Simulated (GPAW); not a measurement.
Write an ASE script for GPAW 26.7.0 that does the following.

- Task: band structure
- Functional: PBEsol
- Potentials or basis: PAW data sets generated in the run's folder for this functional
- Cutoff: 600 eV
- Basis: pw
- k mesh: 6 × 6 × 3
- Occupations: fermi-dirac, width 0.05 eV
- Spin: no spin polarisation
- Maxiter: 150
- Band path: GMKGALHA,LM,KH
- Band points: 100

InP:

```
CELL_PARAMETERS angstrom
4.16811 0.00000 0.00000
-2.08406 3.60969 0.00000
0.00000 0.00000 6.83999
ATOMIC_POSITIONS crystal
In 0.33333 0.66667 0.00020
In 0.66667 0.33333 0.50020
P 0.33333 0.66667 0.37480
P 0.66667 0.33333 0.87480
```

Measurements of this composition are mostly on another form, of space group No. 216.

These files were run (other wordings do the same):

run.py

```python
from ase import Atoms
from ase.dft.bandgap import bandgap
from ase.io import write
from ase.units import GPa
from gpaw import GPAW, PW, setup_paths

setup_paths.insert(0, '.')

atoms = Atoms(['In', 'In', 'P', 'P'],
              cell=[[4.1681106533, 0.0, 0.0],
                    [-2.0840553266, 3.6096897115, 0.0],
                    [0.0, 0.0, 6.83999007]],
              scaled_positions=[[0.3333333333, 0.6666666667, 0.00019625],
                                [0.6666666667, 0.3333333333, 0.50019625],
                                [0.3333333333, 0.6666666667, 0.37480475],
                                [0.6666666667, 0.3333333333, 0.87480475]],
              pbc=True)

calc = GPAW(mode=PW(600),
            xc='PBEsol',
            kpts={'size': (6, 6, 3), 'gamma': True},
            occupations={'name': 'fermi-dirac', 'width': 0.05},
            nbands=31,
            convergence={'density': 1e-05, 'energy': 1e-05},
            maxiter=150,
            txt='gpaw.txt')
atoms.calc = calc
energy = atoms.get_potential_energy()
forces = atoms.get_forces()
stress = atoms.get_stress()
calc.write('gs.gpw')
write('result.traj', atoms)
print(f'Energy: {energy:.6f} eV')
print('Forces (eV/A):')
print(forces.round(4))
print('Stress (GPa):', (stress / GPa).round(3))
print('Fermi level:', round(calc.get_fermi_level(), 4), 'eV')
print(f'Gap: {bandgap(calc)[0]:.4f} eV, direct: {bandgap(calc, direct=True)[0]:.4f} eV')

path = atoms.cell.bandpath('GMKGALHA,LM,KH', npoints=100, eps=1e-4)
bs_calc = calc.fixed_density(kpts=path, symmetry='off', nbands=51,
                             convergence={'bands': 'CBM+6.0', 'eigenstates': 1e-6}, txt='bands.txt')
bs = bs_calc.band_structure()
bs.write('bs.json')
print(f'Gap on the path: {bandgap(bs_calc)[0]:.4f} eV')
```

Potentials or basis: PAW data sets generated in the run's folder for this functional, pw.

Command:

```bash
$ gpaw-setup -f PBEsol In P
$ OMP_NUM_THREADS=1 python run.py
```

Results of the run:

| Property | Result |
| --- | --- |
| Pressure | -1.1 GPa |
| Band gap on the k mesh | 0.55 eV, direct |
| Band gap along the path | 0.55 eV, direct |

Caveat: spin-orbit coupling is left out, which moves the levels of the heavy elements.

It took 3.8 min on 1 thread of Arm Neoverse V1 (shared host), peak memory 0.61 GiB.
